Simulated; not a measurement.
## NiSbS: energy from the work of forces and stress

```yaml
crystal:
  lattice:
    - [5.91000, 0.00000, 0.00000]
    - [0.00000, 5.91000, 0.00000]
    - [0.00000, 0.00000, 5.91000]
  atoms:
    - { symbol: Ni, position: [0.97600, 0.97600, 0.97600] }
    - { symbol: Ni, position: [0.52400, 0.02400, 0.47600] }
    - { symbol: Ni, position: [0.47600, 0.52400, 0.02400] }
    - { symbol: Ni, position: [0.02400, 0.47600, 0.52400] }
    - { symbol: Sb, position: [0.62500, 0.62500, 0.62500] }
    - { symbol: Sb, position: [0.87500, 0.37500, 0.12500] }
    - { symbol: Sb, position: [0.12500, 0.87500, 0.37500] }
    - { symbol: Sb, position: [0.37500, 0.12500, 0.87500] }
    - { symbol: S, position: [0.39000, 0.39000, 0.39000] }
    - { symbol: S, position: [0.11000, 0.61000, 0.89000] }
    - { symbol: S, position: [0.89000, 0.11000, 0.61000] }
    - { symbol: S, position: [0.61000, 0.89000, 0.11000] }
```

Computed with DFT PBEsol, scalar-relativistic, plane waves, PAW.

Plane waves to 420 eV, a k mesh through Γ of 6×6×6 on the computed 12-atom cell and Gaussian smearing (0.10 eV); no spin polarisation.

At the start the stress (GPa, compression positive, xx yy zz yz xz xy) is -0.92 -0.92 -0.92 0.00 0.00 0.00 and the forces (eV/Å) are Ni1 (0.10, 0.10, 0.10); Ni2 (-0.10, -0.10, 0.10); Ni3 (0.10, -0.10, -0.10); Ni4 (-0.10, 0.10, -0.10); Sb5 (0.62, 0.62, 0.62); Sb6 (-0.62, -0.62, 0.62); Sb7 (0.62, -0.62, -0.62); Sb8 (-0.62, 0.62, -0.62); S9 (-0.76, -0.76, -0.76); S10 (0.76, 0.76, -0.76); S11 (-0.76, 0.76, 0.76); S12 (0.76, -0.76, 0.76). Each variant moves atoms by u and then strains the cell by ε, so an atom ends at (r + u)(1 + ε); shears are tensor components, each standing twice in ε. The starting volume is 206.43 Å³.

Variant 1: strain (xx yy zz yz xz xy, %) -1.95 -2.19 -0.57 0.00 0.00 -0.14, moves (Å) Ni1 (0.099, 0.076, -0.006); Ni2 (-0.099, -0.076, -0.006); Ni3 (-0.024, 0.029, 0.077); Ni4 (0.024, -0.029, 0.077); Sb5 (0.368, -0.056, 0.033); Sb6 (-0.368, 0.056, 0.033); Sb7 (-0.033, 0.021, -0.071); Sb8 (0.033, -0.021, -0.071); S9 (-0.045, -0.304, -0.037); S10 (0.045, 0.304, -0.037); S11 (0.304, -0.136, 0.004); S12 (-0.304, 0.136, 0.004). There the stress is 16.49 11.38 11.84 0.00 0.00 -8.08 GPa and the forces (eV/Å) are Ni1 (-1.34, 1.11, 0.20); Ni2 (1.34, -1.11, 0.20); Ni3 (-2.26, 0.89, -1.21); Ni4 (2.26, -0.89, -1.21); Sb5 (-4.05, 1.04, 0.60); Sb6 (4.05, -1.04, 0.60); Sb7 (2.28, -3.51, -2.97); Sb8 (-2.28, 3.51, -2.97); S9 (-0.42, 2.50, 0.05); S10 (0.42, -2.50, 0.05); S11 (-4.14, 4.10, 3.33); S12 (4.14, -4.10, 3.33).

Variant 2: strain (xx yy zz yz xz xy, %) -0.31 -0.22 0.12 -1.00 -0.69 -0.31, moves (Å) Ni1 (0.177, -0.114, 0.012); Ni2 (-0.173, 0.090, -0.099); Ni3 (-0.033, 0.035, -0.101); Ni4 (0.067, -0.168, -0.109); Sb5 (-0.010, 0.064, 0.186); Sb6 (0.037, -0.057, 0.244); Sb7 (-0.098, 0.168, -0.226); Sb8 (0.211, -0.107, 0.165); S9 (-0.246, 0.016, -0.012); S10 (0.000, 0.074, -0.408); S11 (0.023, -0.021, 0.294); S12 (0.046, 0.019, 0.054). There the stress is 5.89 0.78 9.06 -0.95 4.67 -2.28 GPa and the forces (eV/Å) are Ni1 (-0.87, 0.95, -1.94); Ni2 (0.52, -0.43, 0.85); Ni3 (-0.16, -0.60, 1.25); Ni4 (-1.84, 1.33, 2.40); Sb5 (0.24, 0.05, -1.73); Sb6 (-1.51, -0.05, -3.24); Sb7 (1.28, -1.38, 3.24); Sb8 (-3.05, 3.26, -3.62); S9 (3.19, -0.45, -1.05); S10 (0.68, -0.28, 2.41); S11 (-0.66, 0.68, -1.43); S12 (2.19, -3.09, 2.87).

Variant 3: strain (xx yy zz yz xz xy, %) -2.65 -2.65 -2.65 0.00 0.00 0.00, moves (Å) Ni1 (0.235, 0.235, 0.235); Ni2 (-0.235, -0.235, 0.235); Ni3 (0.235, -0.235, -0.235); Ni4 (-0.235, 0.235, -0.235); Sb5 (0.033, 0.033, 0.033); Sb6 (-0.033, -0.033, 0.033); Sb7 (0.033, -0.033, -0.033); Sb8 (-0.033, 0.033, -0.033); S9 (-0.078, -0.078, -0.078); S10 (0.078, 0.078, -0.078); S11 (-0.078, 0.078, 0.078); S12 (0.078, -0.078, 0.078). There the stress is 16.18 16.18 16.18 0.00 0.00 0.00 GPa and the forces (eV/Å) are Ni1 (-2.39, -2.39, -2.39); Ni2 (2.39, 2.39, -2.39); Ni3 (-2.39, 2.39, 2.39); Ni4 (2.39, -2.39, 2.39); Sb5 (-0.48, -0.48, -0.48); Sb6 (0.48, 0.48, -0.48); Sb7 (-0.48, 0.48, 0.48); Sb8 (0.48, -0.48, 0.48); S9 (-0.31, -0.31, -0.31); S10 (0.31, 0.31, -0.31); S11 (-0.31, 0.31, 0.31); S12 (0.31, -0.31, 0.31).

Task: Estimate each change of free energy from forces and stresses by the trapezoid rule along the path (r + tu)(1 + tε), t from 0 to 1, and compare with the computed change.

Result: The derivative of the energy along the path is −F·u(1 + tε) for the atoms and −V σ(1 + tε)⁻¹ : ε for the cell, with F, σ and V taken at t (σ positive in compression; 1 eV/Å³ = 160.2 GPa). Averaging t = 0 and t = 1 gives, in meV per atom:
```json
{"variant": "1", "work on atoms": "316.5", "work on cell": "29.7", "sum": "346.3", "computed": "328.3"}
{"variant": "2", "work on atoms": "264.9", "work on cell": "2.0", "sum": "266.9", "computed": "255.1"}
{"variant": "3", "work on atoms": "218.0", "work on cell": "61.4", "sum": "279.4", "computed": "238.0"}
```

The rule is exact for a quadratic energy surface and overshoots a term ct³ by c/2, so the difference between the last two columns measures the net anharmonic part along the path (terms of opposite sign can cancel, and the finite basis adds a little): 5 to 17 % here. The largest difference belongs to a path far outside the harmonic range.

 Spin polarisation was left out, and a magnetic state may lie lower.

Cost: 4 runs of about 10 core-minutes in all, on Arm Neoverse V1 (shared hosts).